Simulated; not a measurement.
NiSe (Sederholmite):

```
Se Ni
1.0
     3.66130    0.00000    0.00000
    -1.83065    3.17078    0.00000
     0.00000    0.00000    5.35620
Se Ni
2 2
Direct
  0.66667 0.33333 0.75000
  0.33333 0.66667 0.25000
  0.00000 0.00000 0.50000
  0.00000 0.00000 0.00000
```

* Program: an electronic-structure code
* Task: relaxation of cell and atoms
* Functional: RPBE
* Dispersion: D4
* Potentials or basis: built-in PAW
* Cutoff: 420 eV (not typed: the program's choice for these potentials)
* k mesh: 8 × 8 × 5
* Occupations: fermi-dirac, width 0.05 eV
* Spin: collinear spin, ferromagnetic start
* Starting moments: [0.0, 0.0, 1.0, 1.0] μB

At the start: volume 15.55 Å³/atom.

Task: Where does the relaxation end?

Result: It ends after 5 steps and the volume is 14.88 Å³/atom (-4.3 %); space group P6_3/mmc (No. 194, to 0.05 Å); moment 0.00 μB per cell.

Step by step:
| step | energy change (eV) | largest force (eV/Å) | volume (Å³) |
| --- | --- | --- | --- |
| 1 | 0.0000 | 0.0000 | 62.18 |
| 2 | -0.0492 | 0.0000 | 59.87 |
| 3 | -0.0503 | 0.0000 | 59.48 |
| 4 | -0.0503 | 0.0000 | 59.50 |
| 5 | -0.0493 | 0.0000 | 59.50 |

Final structure:
```
Se Ni
1.0
     3.61639    0.00000    0.00000
    -1.80819    3.13188    0.00000
     0.00000    0.00000    5.25378
Se Ni
2 2
Cartesian
  1.8082 1.0440 3.9403
  0.0000 2.0879 1.3134
  0.0000 0.0000 2.6269
  0.0000 0.0000 0.0000
```

Caveat: the plane-wave basis is chosen anew once the cell has moved, so the energies of steps on either side of that aren't comparable; pairwise dispersion overbinds metals, which lowers pressure and volume; the PAW data sets come from PBE, with cores solved anew for the run's functional, which leaves a small shift of forces and pressure; the starting moments weren't kept.

Timing: the RPBE+D4 cell relaxation behind this (4 atoms in its input) took 16 s on 2 threads of Intel Xeon 6975P-C (Granite Rapids), with a peak memory of 0.52 GiB. Command: `dft run input.yaml --threads 2 --pin off --max-ram 5632MiB --backend cpu --events-out ev --progress --plain --runs-dir out`. The host was shared with other jobs. The program was a development build.
